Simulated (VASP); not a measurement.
ZrB: single point with PBE

ZrB:

```
CELL_PARAMETERS angstrom
0.00000 2.32500 2.32500
2.32500 0.00000 2.32500
2.32500 2.32500 0.00000
ATOMIC_POSITIONS crystal
Zr 0.00000 0.00000 0.00000
B 0.46896 0.46896 0.46896
```

The cell isn't the ideal one: all B atoms moved -0.250 Å, as atom 2 along Cartesian [1 1 1].

```
Program                : VASP 6.6.1
Task                   : single point
Functional             : PBE
Potentials or basis    : VASP PAW PBE potentials, release 64 (Zr_sv, B)
Cutoff                 : 520 eV
k mesh                 : 18 × 18 × 18
Occupations            : gaussian, width 0.15 eV
Spin                   : no spin polarisation
Dipole correction      : no
Further INCAR settings : ALGO = Fast; EDIFF = 1e-06; NBANDS = 14
```

- Pressure: 38.6 GPa
- Largest force: 2.636 eV/Å
- Band gap on the k mesh: none (metal or under the smearing width)

Forces on the atoms (eV/Å):
```
Zr  -1.522 -1.522 -1.522
B    1.522  1.522  1.522
```

Stress tensor (GPa, compression positive):
```
38.56 -2.97 -2.97
-2.97 38.56 -2.97
-2.97 -2.97 38.56
```

Levels at points of the mesh, in eV from the Fermi level:
| k point | band 4 | band 5 | band 6 | band 7 | band 8 | band 9 | band 10 | band 11 | band 12 | band 13 |
| --- | --- | --- | --- | --- | --- | --- | --- | --- | --- | --- |
| (0.00, 0.00, 0.00) | -24.60 | -8.34 | 1.01 | 1.37 | 1.37 | 2.72 | 2.72 | 5.00 | 5.35 | 5.35 |
| (0.50, 0.00, 0.00) | -24.70 | -4.29 | -3.62 | -1.41 | -1.21 | 5.56 | 5.59 | 7.20 | 7.71 | 11.96 |
| (0.50, 0.50, 0.50) | -24.71 | -4.61 | -3.35 | -1.61 | -1.61 | 5.70 | 5.70 | 7.32 | 8.51 | 13.28 |
| (0.50, 0.50, 0.00) | -24.94 | -6.47 | -1.56 | -0.30 | 2.24 | 3.07 | 5.72 | 6.81 | 6.82 | 10.15 |

Run time: 2.4 min on 1 thread of Intel(R) Xeon(R) Platinum 8375C CPU @ 2.90GHz (Ice Lake) (shared host), peak memory 0.31 GiB.

Caveat: the pressure on the cell as given is tens of GPa; forces of over 1 eV/Å show positions far from the minimum, so gaps and moduli don't describe the material at rest.
